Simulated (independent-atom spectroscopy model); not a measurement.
## Ion backscattering of MnSiNi

Material: MnSiNi, density 6.554 g/cm³ (from a DFT-relaxed cell). Simulated ion backscattering from a thin film (Rutherford cross sections with L'Ecuyer screening, mean atomic weights, no energy loss or resonances); ideal resolution, and atoms about as light as the ion give no peak.

Conditions: 2.3 MeV ⁴He ions, scattering angle 120°.

```tsv
energy (keV)	assignment	relative intensity	kinematic factor	cross section (b/sr)
1495	Si	24.6	0.6500	0.333
1848	Mn	79.7	0.8033	1.08
1874	Ni	100.0	0.8147	1.35
```
